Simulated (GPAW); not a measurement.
NiPt3:

```xyz
4
Lattice="3.8550 0.0000 0.0000 0.0000 3.8550 0.0000 0.0000 0.0000 3.8550" Properties=species:S:1:pos:R:3 pbc="T T T"
Pt    1.9275    1.9275    0.0000
Pt    1.9275    0.0000    1.9275
Pt    0.0000    1.9275    1.9275
Ni    0.0000    0.0000    0.0000
```

The cell comes from a database or a generator and needn't be the stable form of this composition.

```yaml
Program: GPAW 26.7.0
Task: relaxation of cell and atoms
Functional: PBEsol
Dispersion: D3(BJ)+ATM
Potentials_or_basis: PAW data sets generated in the run's folder for this functional
Cutoff: 600 eV
Basis: pw
k_mesh: 5 × 5 × 5
Occupations: fermi-dirac, width 0.05 eV
Spin: collinear spin, ferromagnetic start
Starting_moments: "[0.0, 0.0, 0.0, 1.0] μB"
```

At the start: pressure -9.7 GPa; volume 14.32 Å³/atom.

How do energy, volume and symmetry change on relaxing?

Over 4 steps the energy falls by 17.2 meV/atom and the volume is 13.78 Å³/atom (-3.8 %); space group Pm-3m (No. 221, to 0.05 Å); moment 1.32 μB per cell.

The path:
```csv
step,energy change (eV),largest force (eV/Å),pressure (GPa),volume (Å³)
1,0.0000,0.0000,-9.67,57.29
2,-0.0281,0.0000,-7.56,56.76
3,-0.0687,0.0000,0.58,54.98
4,-0.0688,0.0000,-0.03,55.11
```

Final structure:
```
CELL_PARAMETERS angstrom
3.80537 0.00000 0.00000
0.00000 3.80537 0.00000
0.00000 0.00000 3.80537
ATOMIC_POSITIONS crystal
Pt 0.50000 0.50000 0.00000
Pt 0.50000 0.00000 0.50000
Pt 0.00000 0.50000 0.50000
Ni 0.00000 0.00000 0.00000
```

Caveat: each step starts from the last one's moments, so a moment once lost doesn't come back; the stock nickel data set gives pressures a few GPa off other programs; the real-space grid changes only in steps as the cell moves; pairwise dispersion overbinds metals, which lowers pressure and volume.

Cost: the GPAW run behind this (4 atoms in its input) took 4.3 min of wall time on one thread of Arm Neoverse V2. The host was shared with other jobs, which can slow a run.
